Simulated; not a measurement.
EuFe2P2:

```
Eu Fe P
1.0
    -1.88799    1.88799    5.40115
     1.88799   -1.88799    5.40115
     1.88799    1.88799   -5.40115
Eu Fe P
1 2 2
Direct
  0.00000 0.00000 0.00000
  0.25000 0.75000 0.50000
  0.75000 0.25000 0.50000
  0.34931 0.34931 0.00000
  0.65069 0.65069 0.00000
```

The cell is a database's computed one.

Alike in all runs: program unnamed; functional PBEsol; potentials or basis built-in PAW; cutoff 420 eV (not typed: the program's choice for these potentials); k mesh 10 × 10 × 10; occupations fermi-dirac, width 0.05 eV.

Starts and where they ended:

| start | free energy over the lowest (meV/atom) | net moment (μB) | site or absolute moments (μB) | gap |
| --- | --- | --- | --- | --- |
| collinear spin, random start of up to 8.04 μB | 0.0 | 6.78 | Eu +6.67; Fe -0.04; P -0.02 | none (metal or under the smearing width) |
| collinear spin, antiferromagnetic start of up to 7 μB | 0.0 | 6.78 | Eu +6.67; Fe -0.04; P -0.02 | none (metal or under the smearing width) |
| collinear spin, ferromagnetic start of up to 7 μB | 0.0 | 6.78 | Eu +6.67; Fe -0.04; P -0.02 | none (metal or under the smearing width) |
| collinear spin, ferrimagnetic start of up to 7 μB | 0.0 | 6.78 | Eu +6.67; Fe -0.04; P -0.02 | none (metal or under the smearing width) |
| no spin polarisation | 1322.5 | - | - | none (metal or under the smearing width) |
| collinear spin, ferromagnetic start of up to 8.5 μB | 0.0 | 6.78 | Eu +6.67; Fe -0.04; P -0.02 | none (metal or under the smearing width) |

Allowing spin polarisation gains 1323 meV/atom. A still lower state may exist.

Caveats: without U or exact exchange the f levels are misplaced, which can close gaps and shift moments and volumes; spin-orbit coupling is left out, which moves the levels of the heavy elements (some runs).

Time and hardware: 6 timed runs behind this (PBEsol single point; inputs of 5 atoms) needed 10 to 86 s of wall time each (median 51 s), on 2 threads of Arm Neoverse V2. Launch command: `dft run input.yaml --threads 2 --pin off --max-ram 5632MiB --backend cpu --events-out ev --progress --plain --runs-dir out`. The hosts were shared, and the program was a development build.
